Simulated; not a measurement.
**Kick test of a cell of Na2RuO3**

It was relaxed at this level from a Materials Project cell.

Level of theory: DFT PBE, scalar-relativistic, plane waves, PAW. Settings: cutoff 420 eV, Γ-centred mesh 8×8×8 on the computed 12-atom cell, Gaussian smearing of 0.10 eV; collinear spin from starting moments 0.0 0.0 0.0 0.0 1.2 1.2 0.2 0.2 0.2 0.2 0.0 0.0 μB.

The cell below (12 atoms, space group C2/m (No. 12)) is relaxed within its symmetry.

```
CELL_PARAMETERS angstrom
2.73389 -4.73718 -0.00122
2.73389 4.73718 -0.00122
-1.86594 0.00000 5.34848
ATOMIC_POSITIONS crystal
Na 0.34032 0.65968 0.50000
Na 0.65968 0.34032 0.50000
Na 0.00000 0.00000 0.50000
Na 0.50000 0.50000 0.00000
Ru 0.83324 0.16676 0.00000
Ru 0.16676 0.83324 0.00000
O 0.05959 0.42939 0.79775
O 0.42939 0.05959 0.79775
O 0.94041 0.57061 0.20225
O 0.57061 0.94041 0.20225
O 0.79871 0.79871 0.79299
O 0.20129 0.20129 0.20701
```

For the test it was strained at random (σ = 1.5 % a component), the atoms were moved at random (σ = 0.05 Å), and all was relaxed again on a coarse 6×6×4 mesh (in the run’s order of axes) with 0.20 eV smearing, with no symmetry imposed.

The magnetic state reached may not be the lowest.

**Question.** Does it come back?

**Answer.** It returns, within 1 meV/atom of the unmoved cell on that mesh and with the same symmetry when read at 0.1 Å. So it is stable against the distortions that fit this cell and that this random move excites. Modes that don't fit the cell aren't tested.

Wall-clock times with 12 atoms in the input, where recorded: PBE single point, 20 s; PBE cell relaxation (2 runs), 4.2 to 5 min each. They ran on 4 threads of Arm Neoverse V2. Launch command: `dft run input.yaml --threads 4 --pin off --max-ram 8192MiB --backend cpu --events-out ev --progress --plain --runs-dir out`. Each time covers all that its run computed. The hosts were shared, and the program was a development build.
